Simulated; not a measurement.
EuGe3Pt:

```
CELL_PARAMETERS angstrom
-2.23165 2.23165 5.03125
2.23165 -2.23165 5.03125
2.23165 2.23165 -5.03125
ATOMIC_POSITIONS crystal
Pt 0.64751 0.64751 0.00000
Eu 0.00000 0.00000 0.00000
Ge 0.25688 0.75688 0.50000
Ge 0.75688 0.25688 0.50000
Ge 0.40450 0.40450 0.00000
```

* Program: an electronic-structure code
* Task: single point
* Functional: PBEsol
* Potentials or basis: built-in PAW
* Cutoff: 420 eV (not typed: the program's choice for these potentials)
* k mesh: 8 × 8 × 8
* Occupations: fermi-dirac, width 0.05 eV
* Spin: collinear spin, ferromagnetic start
* Starting moments: [0.0, 7.0, 0.0, 0.0, 0.0] μB

On this cell: pressure -1.9 GPa; largest force 0.154 eV/Å; net moment 6.77 μB per cell; site moments Pt -0.02; Eu +6.73; Ge -0.01 μB; band gap on the k mesh none (metal or under the smearing width).

The same run follows on a disturbed copy (atoms moved at random, drawn with an rms of 0.05 Å):

```
CELL_PARAMETERS angstrom
-2.23165 2.23165 5.03125
2.23165 -2.23165 5.03125
2.23165 2.23165 -5.03125
ATOMIC_POSITIONS crystal
Pt 0.63484 0.63696 0.98235
Eu 0.00453 0.98934 0.99631
Ge 0.24618 0.75503 0.49173
Ge 0.75217 0.25458 0.48764
Ge 0.41230 0.39765 0.99796
```

Question: What does the disturbed cell give?

Answer: The energy (extrapolated to zero smearing) moves by +4.1 meV/atom; pressure -1.9 GPa; largest force 0.454 eV/Å; net moment 6.77 μB per cell; site moments Pt -0.02; Eu +6.73; Ge -0.01, -0.02 μB; band gap on the k mesh none (metal or under the smearing width).

Forces in eV/Å, atoms in the order of the input:
```
Pt   0.077  0.128  0.429
Eu   0.026 -0.063 -0.117
Ge  -0.108  0.020  0.124
Ge  -0.073  0.144 -0.144
Ge   0.078 -0.229 -0.292
```

Stress tensor (GPa, compression positive):
```
-2.59  0.00 -0.10
 0.00 -1.58 -0.37
-0.10 -0.37 -1.51
```

Caveats: without U or exact exchange the f levels are misplaced, which can close gaps and shift moments and volumes; the PAW data sets come from PBE, with cores solved anew for the run's functional, which leaves a small shift of forces and pressure.

Run times: of two timed runs behind this (PBEsol single point; inputs of 5 atoms), the shorter took 64 s of wall time and the longer 4.5 min, on 2 threads of Arm Neoverse V1. Launch command: `dft run input.yaml --threads 2 --pin off --max-ram 5632MiB --backend cpu --events-out ev --progress --plain --runs-dir out`. The hosts were shared, and the program was a development build.
